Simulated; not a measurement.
H2S on a (111) slab of Pd (Fm-3m (No. 225)), 3 planes, outer planes Pd (top) and Pd (bottom), 1 a cell of 26.2 Å², relaxed and still whole (its atoms last):

```
CELL_PARAMETERS angstrom
5.50020 0.00000 0.00000
-2.75010 4.76331 0.00000
0.00000 0.00000 23.76429
ATOMIC_POSITIONS crystal
Pd 0.33333 0.16667 0.33664
Pd 0.33333 0.66667 0.33664
Pd 0.83333 0.16667 0.33664
Pd 0.83333 0.66667 0.33664
Pd 0.66474 0.33471 0.43327
Pd 0.66574 0.83506 0.43277
Pd 0.16554 0.33524 0.43202
Pd 0.16631 0.83620 0.43331
Pd 0.99722 0.50447 0.52806
Pd 0.00232 0.00600 0.52936
Pd 0.49597 0.49969 0.52945
Pd 0.49738 0.00442 0.53103
S 0.59258 0.91195 0.62059
H 0.87841 0.99444 0.60493
H 0.51226 0.62646 0.60475
```

Method: DFT PBE+D3(BJ), scalar-relativistic, plane waves, PAW. Settings: cutoff 420 eV, Γ-centred mesh 4×4×1 on the computed 15-atom cell, Gaussian smearing of 0.10 eV; no spin polarisation. The cell repeats along c with a dipole correction in the vacuum.

It binds with 1.20 eV a molecule against the clean slab and the free molecule (no zero-point or thermal terms); its shortest contact is H–Pd 1.91 Å. Take first-order desorption with no barrier to adsorption, no reaction on the face and an assumed prefactor of 10^13 s⁻¹.

Question: How long does a molecule stay at 473 K?

Answer: τ = ν⁻¹·exp(E/k_BT) with k_BT = 0.0408 eV: E/k_BT = 29.4, so τ ≈ 6×10^-1 s. It leaves within a purge of seconds.

Question: Where does its peak lie in a desorption experiment heated at 2 K/s?

Answer: The peak obeys E/(k_B·T_p²) = (ν/β)·exp(−E/k_BT_p). Solving gives T_p ≈ 437 K (E/k_BT_p = 31.9). An error of 0.1 eV in E moves it by about 36 K, and larger molecules have larger prefactors, which lowers it.

Question: Is this physisorption or chemisorption?

Answer: The tightest contact, S–Pd 2.31 Å, is 0.95 times the sum of covalent radii, and deformation and lateral interaction add up to +0.19 eV. This is chemisorption.

The molecule may also break up before it leaves, which wasn't tried.

Wall time of the runs, where recorded: PBE+D3(BJ) cell relaxation, 1.4 s on 4 threads; PBE+D3(BJ) single point (3 runs, 3 to 15 atoms), 1.4 to 14 s each on 4 threads; PBE+D3(BJ) relaxation (4 runs, 3 to 15 atoms), 23 s to 6.1 min each on 1 to 4 threads. They ran on various AMD EPYC, Arm Neoverse and Intel Xeon processors (where recorded). Launch command of the longest: `dft run input.yaml --threads 4 --pin off --max-ram 12288MiB --backend cpu --events-out ev --progress --plain --runs-dir out`. This isn't a like-for-like benchmark. Some hosts were shared, so the times are rough. The program was a development build.
